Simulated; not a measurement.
PbS with yttrium replacing Pb: field gradients at two levels of theory

Cell: a supercell of PbS (space group Cmcm) built from a Materials Project structure (computed, not necessarily an observed phase), with the ions relaxed around the defect (PBE).

Space group Amm2 (No. 38); a = 8.5586, b = 12.4797, c = 11.9826 Å.

| site | Wyckoff | site symmetry | x | y | z |
| --- | --- | --- | --- | --- | --- |
| Y | 2b | mm2 | 0.5000 | 0.5000 | 0.6781 |
| Pb2 | 2a | mm2 | 0.0000 | 0.5000 | 0.7026 |
| Pb3 | 4e | m.. | 0.5000 | 0.6696 | 0.2032 |
| Pb4 | 4d | m.. | 0.0000 | 0.6604 | 0.2050 |
| Pb7 | 4c | .m. | 0.7505 | 0.5000 | 0.9647 |
| Pb9 | 8f | 1 | 0.7511 | 0.6675 | 0.4650 |
| S13 | 2b | mm2 | 0.5000 | 0.5000 | 0.4631 |
| S14 | 2a | mm2 | 0.0000 | 0.5000 | 0.4772 |
| S15 | 4e | m.. | 0.5000 | 0.6641 | 0.9773 |
| S16 | 4d | m.. | 0.0000 | 0.6695 | 0.9810 |
| S19 | 4c | .m. | 0.7581 | 0.5000 | 0.1926 |
| S21 | 8f | 1 | 0.7309 | 0.6544 | 0.6928 |

One atom of each set is listed; the run and its k-mesh use a cell of 24 atoms with edges of 8.65, 11.98, 8.56 Å.

First run. The numbers come from a DFT calculation (PBE, plane waves and PAW, scalar-relativistic, 420 eV cutoff, Γ-centred 3×3×2 k-points, Fermi–Dirac smearing 0.01 eV, cell charge +1).

```tsv
site	V_zz (10²¹ V/m²)	η
Y	8.54	0.13
Pb2	-25.0	0.25
Pb3	-23.5	0.04
Pb4	-28.0	0.00
Pb7	-17.78	0.13
Pb9	-13.93	0.23
S13	-5.89	0.03
S14	0.57	0.07
S15	-0.56	0.81
S16	0.80	0.75
S19	-1.38	0.68
S21	-4.40	0.30
```

Second run. The same atoms and settings, except that the functional is r2SCAN and the cutoff is 500 eV.

**Question.** What does the second run give?

**Answer.** 

| site | V_zz | η | change of V_zz |
| --- | --- | --- | --- |
| Y | 8.99 | 0.11 | +0.45 |
| Pb2 | -27.4 | 0.21 | -2.39 |
| Pb3 | -25.6 | 0.03 | -2.11 |
| Pb4 | -30.3 | 0.01 | -2.30 |
| Pb7 | -19.83 | 0.12 | -2.05 |
| Pb9 | -16.03 | 0.21 | -2.10 |
| S13 | -5.67 | 0.04 | +0.22 |
| S14 | 0.87 | 0.02 | +0.30 |
| S15 | 0.70 | 0.79 | – |
| S16 | 1.08 | 0.61 | +0.28 |
| S19 | -1.18 | 0.83 | +0.20 |
| S21 | -4.35 | 0.39 | +0.05 |

The largest change of V_zz along a kept axis is on Pb2, from -25.0 to -27.4. In per cent, |V_zz| changes by +5 on Y, +8 to +15 on Pb, -14 to +51 on S (all sites that start above 0.5, bar those whose gradient vanishes or changes sign or whose main axis turns by over 40°). On S15 the largest principal value lies along another axis in the second run, so the two V_zz can't be compared directly.

The defect repeats with the cell of 24 atoms, so it feels its images: sites between two images don't show the values beside a lone defect, and zeros or small values of η there can come from the images' arrangement. Pb and S carry a gradient in the pure host already, so the values there aren't the defect's effect alone. The relaxation keeps the site symmetry mm2 of the start, so the impurity can move only along its axis; a start off the site could end lower. A uniform background compensates the cell's charge. Spin–orbit coupling is left out, which by the program's warning shifts gradients at and beside heavy atoms such as Pb by some per cent, and by up to a factor of two.

Timing: of two timed runs behind this (inputs of 24 atoms), the shorter needed 2.5 min of wall time and the longer 4.2 min, on one thread of Intel Xeon Platinum 8488C (Sapphire Rapids). Launch command: `dft run input.yaml --threads 1 --pin off --max-ram 3072MiB --backend cpu --events-out ev --progress --plain --runs-dir out`. The machines were shared, and the program was a development build.
